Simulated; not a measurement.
Crystal: TiPd.

```
Pd Ti
1.0
     3.18000    0.00000    0.00000
     0.00000    3.18000    0.00000
     0.00000    0.00000    3.18000
Pd Ti
1 1
Direct
  0.00000 0.00000 0.00000
  0.50000 0.50000 0.50000
```

Below is the output of the program for this cell. Logs are shortened: lines on timing, memory, paths and dates and some standing lists are left out, and cuts for length are marked.

```text
Warning: RAYON_NUM_THREADS=2 ignored (pool sized by the plan → 2); use --threads N
Engine: dft, x86_64-unknown-linux-gnu
Pseudopotentials: kind: paw
Pseudopotential: Pd, paw, valence charge 18, recommended cutoff 420 eV (normal), Pd.paw
Pseudopotential: Ti, paw, valence charge 12, recommended cutoff 420 eV (normal), Ti.paw
Functional definition: PBE
  parameter kappa = 0.804
  parameter beta = 0.06672455060314922
  exchange = pbe_x(kappa = kappa, mu = beta*pi^2/3)
  correlation = pbe_c(beta = beta)
Crystal: 2 atoms, lattice volume = 32.157 Å³
Basis set: ecut = 420 eV, 619 PW (Γ), exchange–correlation on 48×48×48 points (8 copies of the dense FFT grid, shifted against one another)
Bands: 19, of which v1, the nominal top of the filled ones, is band 15 counted from 1 (14 counted from 0)
Symmetry: 48 space group operations
Space group: Pm-3m (ITA 221), of the structure as read, at distance tolerance 3.2e-5 Å
k-points: 35 of 512
Non-local potential: Pd, projectors of the file, l = 0: 2, l = 1: 2, l = 2: 2, l = 3: 1
Non-local potential: Ti, projectors of the file, l = 0: 3, l = 1: 2, l = 2: 3, l = 3: 1
PAW form: soft (Blöchl's): semilocal exchange-correlation on the pseudo side does not see the compensation charge
PAW one-centre angular grid: Pd, 590 points (default); XC on 64 Gauss nodes
PAW one-centre angular grid: Ti, 590 points (default); XC on 64 Gauss nodes
Initial density: superposition of atomic densities (neutral atoms: chi_scale 0, normalization atom), corrected by the library's trained network
Initial wavefunctions: pseudopotential atomic-orbital guess
Functional: x = pbe(κ = 0.804, μ = 0.2195149727645171), c = pbe(β = 0.06672455060314922)
SCF iter   1: F=—  HF=-9473.437817 eV  |F-HF|=—  |Δ(HF+E_count)|=         —  Δρ=3.03e-3  dr2=2.81e-3  ethr=1.77e-3  ⟨swp⟩=5.8  Hψ=2759  notcnv=0
preconditioner: auto → none  [metal: Δε(μ)=0.012 eV  Ē_g=4.523 eV  σ=0.024 eV  W_gap=0.29  n_scr=6 (ndim 8)  ℏωp=24.5 eV  f_vac=0.000  D(μ)=5.77/eV (n_scr^D=92)  sad-step TF]
SCF iter   2: F=—  HF=-9473.438506 eV  |F-HF|=—  |Δ(HF+E_count)|=   6.89e-4  Δρ=2.11e-3  dr2=1.79e-3  ethr=9.37e-6  ⟨swp⟩=2.0  Hψ=1185  notcnv=0  defer=9
SCF iter   3: F=—  HF=-9473.438396 eV  |F-HF|=—  |Δ(HF+E_count)|=   1.10e-4  Δρ=7.03e-4  dr2=1.25e-4  ethr=5.98e-6  ⟨swp⟩=1.9  Hψ=809  notcnv=0  defer=9
SCF iter   4: F=—  HF=-9473.438361 eV  |F-HF|=—  |Δ(HF+E_count)|=   3.49e-5  Δρ=1.33e-4  dr2=4.68e-6  ethr=4.18e-7  ⟨swp⟩=2.8  Hψ=1166  notcnv=0  defer=9
SCF iter   5: F=—  HF=-9473.438348 eV  |F-HF|=—  |Δ(HF+E_count)|=   1.27e-5  Δρ=3.01e-5  dr2=2.81e-7  ethr=1.56e-8  ⟨swp⟩=2.1  Hψ=929  notcnv=0  defer=9
SCF iter   6: F=-9473.438348 eV  HF=-9473.438348 eV  |F-HF|=1.31e-9  |Δ(HF+E_count)|=   7.07e-8  Δρ=4.48e-6  dr2=3.94e-9  ethr=3.33e-10  ⟨swp⟩=7.7  Hψ=3741  notcnv=0
SCF 1 converged in 6 iterations: F = -9473.438348 eV  dr2 = 3.94e-9
  greatest PAW one-centre occupation: 0.999 electrons in one spin orbital (limit 2), on the Pd atom at site 0 (counted from 0), in its partial waves of l = 0
SCF converged after 6 iterations
Free energy (F): -9473.438348 eV
Harris-Foulkes:  -9473.438348 eV  (|F-HF|=1.31e-9)
Internal energy: -9473.436644 eV  (E = F + TS)
E sigma→0 (E₀):  -9473.437496 eV
Entropy (-TS):   -0.001705 eV (-0.852 meV/atom)
Fermi energy:    16.885782 eV
--- Per-component energies (eV) ---
  E_band       = -329.920587
  E_kinetic    = 785.160680
  E_local      = -2749.501967  (includes V_loc(G=0)·N_el)
  E_nonlocal   = 222.520101
  E_hartree    = 1122.626680
  E_xc         = -266.944330
  E_vxc        = -334.617169  (∫ρ·V_xc dr)
  E_paw        = -4796.542673  (= ΣΔE_a)
  E_vpaw       = -498.734202  (= ΣTr[D̂ρ^β])
  E_aug_tail   = 0.000351  (compensation charges beyond the density's cutoff)
  E_ewald      = -3790.755485
  E_smearing   = -0.001705  (= −TS)
  E_closure    = 0.000000  (closes the sum)
  Σ components = -9473.438348   (vs F -9473.438348, Δ=0.00e0)
--- Forces (eV/Å), atoms counted from 1 ---
  atom   1  Pd    -0.00000000    -0.00000000    -0.00000000
  atom   2  Ti     0.00000000    -0.00000000     0.00000000
  max |Σ_I F_I| component: 6.05e-29 eV/Å
--- Stress (GPa, compression-positive) ---
       -0.415997       0.000000       0.000000
        0.000000      -0.415997       0.000000
        0.000000       0.000000      -0.415997
  P = ⅓ Tr σ = -0.4160 GPa (-4.160 kbar)
--- Band table (eV; the first three rows and the last of 35) ---
  k-point 0: bands = ["-68.1498", "-40.6021", "-33.8455", "-33.8455", "-33.8455", "-16.7604", "-16.7604", "-16.7604", "9.6631", "11.8649", "11.8649", "13.9483", "13.9483", "13.9483", "17.3805", "17.3805", "19.0278", "19.0278", "19.0278"]
  k-point 1: bands = ["-68.1495", "-40.6005", "-33.8512", "-33.8449", "-33.8449", "-16.7841", "-16.7593", "-16.7593", "9.9427", "11.9678", "12.0241", "13.9014", "13.9014", "13.9996", "17.2176", "17.4356", "18.6824", "18.6824", "18.9457"]
  k-point 2: bands = ["-68.1487", "-40.5965", "-33.8649", "-33.8435", "-33.8435", "-16.8408", "-16.7566", "-16.7566", "10.7140", "12.2444", "12.4454", "13.7922", "13.7922", "14.1303", "16.7960", "17.4714", "18.0174", "18.0174", "18.7410"]
  k-point 34: bands = ["-68.1430", "-40.5620", "-33.8803", "-33.8803", "-33.8803", "-16.8862", "-16.8862", "-16.8862", "12.6065", "12.6065", "12.6065", "15.0662", "15.0662", "15.2706", "15.2706", "15.2706", "19.2323", "19.2323", "23.7113"]
```

Problem. What input gives this log?

Solution. Single point with PBE, no spin polarisation. The files as run (others can give the same):

input.yaml
```yaml
crystal:
  lattice:
    - [3.18, 0.0, 0.0]
    - [0.0, 3.18, 0.0]
    - [0.0, 0.0, 3.18]
  atoms:
    - { symbol: Pd, position: [0.0, 0.0, 0.0] }
    - { symbol: Ti, position: [0.5, 0.5, 0.5] }
hamiltonian:
  xc: pbe
  pseudopotentials: { kind: paw }
kpoints:
  mp_grid: { grid: [8, 8, 8] }
scf:
  occupations: { method: gaussian, width: 0.024 }
output:
  forces: true
  stress: true
  eigenvalues: true
  write_density: true
  write_potential: true
  elf: true
  volumetric_format: npy
```

Potentials or basis: built-in PAW.
Launch:
```sh
$ dft run input.yaml --threads 2 --pin off --max-ram 5632MiB --backend cpu --events-out ev --progress --plain --runs-dir out
```

A run of the PBE single point behind this (2 atoms in its input) took 0.38 s (wall time) on 2 threads of AMD EPYC 9R45 (Zen 5), with a peak memory of 0.37 GiB. The host was shared, and the program was a development build.
